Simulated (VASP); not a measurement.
Write the native input for VASP 6.6.1 that does the following.

```
Task                   : relaxation of cell and atoms
Functional             : PBEsol
Potentials or basis    : VASP PAW PBE potentials, release 64 (Sn_d, Pb_d, S)
Cutoff                 : 600 eV
k mesh                 : 8 × 6 × 4
Occupations            : gaussian, width 0.03 eV
Spin                   : no spin polarisation
Further INCAR settings : ALGO = Normal; EDIFF = 1e-07; IBRION = 2; EDIFFG = -0.005; NSW = 90; ISIF = 3
```

The structure of SnPbS2 lies in POSCAR:

```
SnPbS2                                  
1.0
    4.0667245919      0.0000000000      0.0000000000
    0.0000000000      4.2204784230      0.0000000000
    0.0000000000      0.0000000000     11.3438296127
  Sn              Pb              S             
     2     2     4
Direct
     0.5000000000000000    0.3644558483795668    0.3747683278071762
     0.5000000000000000    0.6355441516204331    0.8747683278071762
     0.0000000000000000    0.1502363633936425    0.6146446481086822
     0.0000000000000000    0.8497636366063575    0.1146446481086820
     0.0000000000000000    0.2249037261560589    0.8601866806042289
     0.0000000000000000    0.7750962738439415    0.3601866806042289
     0.5000000000000000    0.2999775336176312    0.1504013434799104
     0.5000000000000000    0.7000224663823688    0.6504013434799104
```

The cell comes from a database or a generator and needn't be the stable form of this composition.

One way to write it, as run:

INCAR

```
PREC = Accurate
ENCUT = 600
EDIFF = 1E-7
ISMEAR = 0
SIGMA = 0.03
LREAL = False
LASPH = True
NELM = 80
ALGO = Normal
ISIF = 3
LWAVE = False
LCHARG = False
GGA = PS
IBRION = 2
NSW = 90
EDIFFG = -0.005
KPAR = 4
```

KPOINTS

```
regular mesh
0
Gamma
  8 6 4
```

Potentials or basis: VASP PAW PBE potentials, release 64 (Sn_d, Pb_d, S).

Command:

```console
$ cat potpaw_PBE.64/Sn_d/POTCAR potpaw_PBE.64/Pb_d/POTCAR potpaw_PBE.64/S/POTCAR > POTCAR
$ mpirun -np 4 vasp_std > vasp.out
```

Results of the run:

| Item | Value |
| --- | --- |
| Relaxed volume | 24.33 Å³/atom |
| Relaxed cell | a = 4.067 Å, b = 4.218 Å, c = 11.349 Å, α = 90.00°, β = 90.00°, γ = 90.00° |
| Space group after relaxing (to 0.05 Å) | Pmc2_1 (No. 26) |
| Energy gained by relaxing | 0.0 meV/atom |
| Ionic steps | 9 |
| Pressure after relaxing | 0.0 GPa |
| Largest force after relaxing | 0.004 eV/Å |
| Band gap on the k mesh | 0.77 eV, indirect (least direct gap 1.02 eV) |

Caveat: the PAW data sets were made with another functional, which shifts forces and pressure a little; spin-orbit coupling is left out, which as a rule narrows the gap of such compounds by several tenths of an eV.

Wall time 19 min on 4 MPI ranks on AMD EPYC 7R13 Processor (Zen 3), with other jobs on the host, peak memory 0.74 GiB a rank.
